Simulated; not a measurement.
**MnRh: the effect of functional**

Crystal: MnRh.

```xyz
2
Lattice="2.9819 0.0000 0.0000 0.0000 2.9819 0.0000 0.0000 0.0000 2.9819" Properties=species:S:1:pos:R:3 pbc="T T T"
Rh    1.4909    1.4909    1.4909
Mn    0.0000    0.0000    0.0000
```

The cell isn't the ideal one: volume scaled by 0.94.

Alike in all runs:

- Program: an electronic-structure code
- Task: single point
- Potentials or basis: built-in PAW
- k mesh: 9 × 9 × 9
- Occupations: fermi-dirac, width 0.05 eV
- Spin: collinear spin, ferromagnetic start
- Starting moments: [0.6, 4.0] μB

**Question.** One run gave: pressure -6.2 GPa; moment 3.97 μB. Which functional did it use?
A. r2SCAN
B. PBEsol
C. LDA

**Answer.** C.

| functional | cutoff | pressure (GPa) | moment (μB) |
| --- | --- | --- | --- |
| LDA | 420 eV (not typed: the program's choice for these potentials) | -6.2 | 3.97 |
| PBEsol | 420 eV (not typed: the program's choice for these potentials) | 1.3 | 4.03 |
| r2SCAN | 500 eV (not typed: the program's choice for these potentials) | 8.5 | 4.10 |

Caveats: the PAW data sets come from PBE, with cores solved anew for the run's functional, which leaves a small shift of forces and pressure; the magnetic or orbital state may not be the lowest (some runs).

Wall-clock times with 2 atoms in the input: LDA single point, 4.4 s; PBEsol single point, 5 s; r2SCAN single point, 9.9 s. They ran on one thread of Intel Xeon at 2.3 GHz. Each time covers all that its run computed. The hosts were shared with other jobs. The program was a development build.
